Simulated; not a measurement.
# Hf2Au: pressure against volume

One table from this session's results is given with a row withheld; the runs are named, their logs left out.

Computed with an electronic-structure code (DFT PBEsol, scalar-relativistic, unless a step's input says otherwise).

4 further runs of the same task are left out: 4 that didn't finish.

### The system as given

The structure is tetragonal, space group I4/mmm (No. 139). The conventional cell has a = 3.231 Å, b = 3.231 Å, c = 11.606 Å, α = 90.00°, β = 90.00°, γ = 90.00°. Hf (site symmetry 4mm) has 4 Au at 2.94 Å and 8 Hf at 3.10 to 3.23 Å in its first shell of neighbours. Au (site symmetry 4/mmm) is surrounded by 8 Hf at 2.94 Å and 4 Au at 3.23 Å.

Structure file:

```xyz
3
Lattice="-1.6154 1.6154 5.8028 1.6154 -1.6154 5.8028 1.6154 1.6154 -5.8028" Properties=species:S:1:pos:R:3 pbc="T T T"
Hf    0.0000    0.0000    3.9459
Hf    0.0000    0.0000    7.6598
Au    0.0000    0.0000    0.0000
```

Atoms are numbered in the order of the input: Hf1, Hf2, Au3.

Set-up of the first run:

Input file input.yaml:

```yaml
crystal:
  lattice:
    - [-1.5824723793, 1.5824723793, 5.684391251]
    - [1.5824723793, -1.5824723793, 5.684391251]
    - [1.5824723793, 1.5824723793, -5.684391251]
  atoms:
    - { symbol: Hf, position: [0.34, 0.34, 0.0] }
    - { symbol: Hf, position: [0.66, 0.66, 0.0] }
    - { symbol: Au, position: [0.0, 0.0, 0.0] }
kpoints:
  mp_grid: { grid: [14, 14, 14] }
  band_path:
    path:
      - [0.0, 0.0, 0.0]
      - [0.0, 0.0, 0.5]
      - [0.25, 0.25, 0.25]
      - [0.0, 0.5, 0.0]
      - [0.0, 0.0, 0.0]
      - [0.5, 0.5, -0.5]
      - [0.2693751182, 0.7306248818, -0.2693751182]
      - [-0.2693751182, 0.2693751182, 0.2693751182]
      - [0.0, 0.0, 0.0]
    npoints: 5
scf:
  occupations: { method: fermi_dirac, width: 0.05 }
hamiltonian:
  xc: pbesol
  pseudopotentials: { kind: all_electron, lapw: { basis_error: 0.0005 } }
output:
  forces: true
  stress: true
  eigenvalues: true
```

Launch:

```console
> dft run input.yaml --threads 1 --pin off --max-ram 4096MiB --backend cpu --events-out ev --progress --plain --runs-dir out
```

Among the steps run: Volume × 0.94, LAPW; Volume × 0.94, PAW; Volume × 0.98, LAPW; Volume × 0.98, PAW; Volume × 1.01, LAPW; Volume × 1.01, PAW; Volume × 1.04, LAPW; Volume × 1.04, PAW.

One table of the session follows, with a row left open; its other results are not shown here.

| method | volume (Å³/atom) | F above the lowest (meV/atom) | largest force (eV/Å) |
| --- | --- | --- | --- |
| LAPW | 18.980 | 18.6 | 0.476 |
| LAPW | 19.788 | 0.0 | 0.410 |
| LAPW | 20.393 | 6.5 | 0.374 |
| LAPW | 20.999 | 27.7 | 0.349 |
| PAW | 18.980 | 18.5 | 0.479 |
| PAW | 19.788 | 0.0 | 0.412 |
| PAW | 20.393 | ? | ? |
| PAW | 20.999 | 27.8 | 0.351 |

Estimate the missing values for PAW, 20.393.

As computed: F above the lowest (meV/atom): 6.6; largest force (eV/Å): 0.376. In the column «F above the lowest (meV/atom)» it lies between LAPW, 20.393 (6.5) and PAW, 18.980 (18.5).

Caveats from the session: Warnings in the runs' records: gradients without spin orbit.

Cost: 8 timed runs behind this (inputs of 3 atoms) took 28 s to 7.4 min of wall time each (median 3.6 min), on one thread of Arm Neoverse V2. The hosts were shared, so the times are rough. The program was a development build.
